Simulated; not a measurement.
How far is PAW off for NaTiS2?

```
Na Ti S
1.0
     1.74599    1.00805    6.90543
    -1.74599    1.00805    6.90543
     0.00000   -2.01609    6.90543
Na Ti S
1 1 2
Direct
  0.50000 0.50000 0.50000
  0.00000 0.00000 0.00000
  0.27400 0.27400 0.27400
  0.72600 0.72600 0.72600
```

Atoms are numbered in the order listed.

The geometry is COD entry 1538532, unchecked; take it as a test cell. The listed cell was then made from it by scaling, straining or moving an atom.

Spin polarisation is left out, and whether a magnetic state lies lower isn't shown here.

Levels of theory: DFT, LDA, PAW with the program's default frozen-core files, scalar-relativistic; DFT, LDA, all-electron PAW with datasets made for the crystal, scalar-relativistic; DFT, LDA, all-electron LAPW, scalar-relativistic.

For PAW: a Γ-centred 11×11×11 k mesh, Fermi–Dirac smearing of 0.08 eV, cutoff 420 eV, no spin polarisation; the PAW files were made with PBE, and the program remakes their frozen cores for this functional. The crystal-made all-electron datasets (AE datasets) take a cutoff of 280 eV at this cell. LAPW targets a basis error of 1 meV/atom. The runs share mesh, smearing and spin set-up. Plane-wave (PAW) pressures include the program's estimate of the Pulay term.

Stress and pressure are positive in compression.

The change that made this cell: volume scaled by 1.02.

```csv
quantity,PAW,AE datasets,LAPW
pressure (GPa),3.81,3.84,3.84
stress xx (GPa),3.47,3.50,3.50
stress zz (GPa),4.49,4.51,4.51
"force on S3, z (eV/Å)",-2.539,-2.542,-2.543
```

Time and hardware: 3 timed runs behind this (inputs of 4 atoms) took 16 s to 1.9 min of wall time each, on one thread of Arm Neoverse V1. Launch command: `dft run input.yaml --threads 1 --pin off --max-ram 4096MiB --backend cpu --events-out ev --progress --plain --runs-dir out`. The hosts were shared with other jobs. The program was a development build.
